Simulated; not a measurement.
Runs of the program on SiO2. Symmetry: R32, No. 155, trigonal system. Conventional cell: a = 7.951 Å, b = 7.951 Å, c = 7.850 Å, α = 90.00°, β = 90.00°, γ = 120.00°. Around Si (site symmetry 2) lie 4 O at 1.61 to 1.62 Å. Around O (site symmetry 2) lie 2 Si at 1.61 Å. O (site symmetry 2) has 2 Si at 1.62 Å as nearest neighbours. The cell comes from a database or a generator and needn't be the stable form of this composition.

```csv
level,gap on the mesh (eV),pressure (GPa),relaxed volume (Å³/atom)
PBE,5.57,0.0,16.37
PBE+D3(BJ),5.58,0.0,(a)
PBE+D4,5.58,0.0,(b)
PBE+D3(BJ)-ATM,5.58,0.0,16.06
```

Alike in all rows: task relaxation of cell and atoms; potentials or basis built-in PAW; no spin polarisation; cell relaxed; k mesh 5 × 5 × 5; cutoff (eV) 420; smearing fermi-dirac 0.05 eV.

Q: Fill in the values left out.

A: (a) 16.03; (b) 15.99.

Caveats: odd divisions of the mesh miss points on the zone boundary, where band edges often lie, so the gap on the mesh can be too wide; the plane-wave basis is chosen anew once the cell has moved, so the energies of steps on either side of that aren't comparable.

A k mesh can miss the band edges.

Cost: 4 timed runs behind this (inputs of 9 atoms) took 18 to 21 s of wall time each, on 4 threads of Arm Neoverse V2. Of these: PBE cell relaxation, 18 s; PBE+D4 cell relaxation, 20 s; PBE+D3(BJ) cell relaxation, 21 s. Each time covers all that its run computed. The hosts were shared with other jobs. The program was a development build.
